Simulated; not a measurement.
Na₂S (started from an entry of an open crystallographic database), relaxed with r2SCAN in a plane-wave code. Space group Fm-3m (No. 225), cubic; conventional cell a = 6.511 Å, 23.00 Å³ an atom. Na is surrounded by 4 S at 2.82 Å; S is surrounded by 8 Na at 2.82 Å.

The axes x, y and z are those of this cell:
```
Na S
1.0
     0.00000    3.25543    3.25543
     3.25543    0.00000    3.25543
     3.25543    3.25543    0.00000
Na S
2 1
Direct
  0.25000 0.25000 0.25000
  0.75000 0.75000 0.75000
  0.00000 0.00000 0.00000
```

Unstrained: With PBE the gap is 2.534 eV and direct, at Γ. r2SCAN gives a direct gap of 3.088 eV at Γ. With HSE06 the gap is 3.526 eV and direct, at Γ. Meshes: PBE 8×8×8, r2SCAN 8×8×8, HSE06 6×6×6. Strains are changes of length per length. After each strain the atoms were relaxed again with r2SCAN in this cell and within any symmetry left, so distortions that break it or need a larger cell weren't tested; points keep the names that they have in the unstrained zone. (Simulation; spin polarisation is off.)

**Question.** One strain changed the r2SCAN stress by xx +3.28, yy +1.12, zz +1.12 GPa (compression positive) and the gap by +0.117 eV (PBE), +0.127 eV (r2SCAN), +0.135 eV (HSE06). Which kind of strain was it, and roughly how large?

**Answer.** Uniaxial -5.29 % along x, other directions held. The pattern of the stress gives the kind; the size needs the stiffness, so it is an estimate.

**Question.** One strain changed the r2SCAN stress by xx +0.38, yy +1.20, zz +0.38 GPa (compression positive) and the gap by +0.043 eV (PBE), +0.047 eV (r2SCAN), +0.050 eV (HSE06). Which kind of strain was it, and roughly how large?

**Answer.** Uniaxial -2.02 % along y, other directions held. The pattern of the stress gives the kind; the size needs the stiffness, so it is an estimate.

**Question.** Estimate what isotropic -3.98 % on every length does to the gap.

**Answer.** PBE: the gap goes from 2.534 to 2.967 eV (+0.433 eV). r2SCAN: the gap goes from 3.088 to 3.544 eV (+0.456 eV). HSE06: the gap goes from 3.526 to 4.004 eV (+0.478 eV). The r2SCAN energy rises by 36.1 meV an atom.

**Question.** Apply biaxial +3.89 % in x and y, z held. How far does the gap move, against the unstrained cell?

**Answer.** PBE: the gap goes from 2.534 to 2.242 eV (-0.292 eV); with r2SCAN the top three valence levels at Γ, degenerate before, become 1+2 from the top over 63 meV. r2SCAN: the gap goes from 3.088 to 2.783 eV (-0.305 eV). HSE06: the gap goes from 3.526 to 3.206 eV (-0.320 eV). The r2SCAN energy rises by 15.0 meV an atom.

The meshes of the hybrids are coarse, so their gaps aren't converged to the digits shown.

The splittings at Γ are without spin-orbit coupling, which regroups them where it is of like size.

Wall times with 3 atoms in the input: PBE single point (5 runs), 0.8 to 1.6 s each; r2SCAN single point (5 runs), 2.3 to 3.9 s each; HSE06 single point (5 runs), 28 to 45 s each. They ran on 4 threads of Arm Neoverse V1. Launch command: `dft run input.yaml --threads 4 --pin off --max-ram 4608MiB --backend cpu --events-out ev --progress --plain --runs-dir out`. Each time covers all that its run computed. The hosts were shared, so the times are rough. The program was a development build.
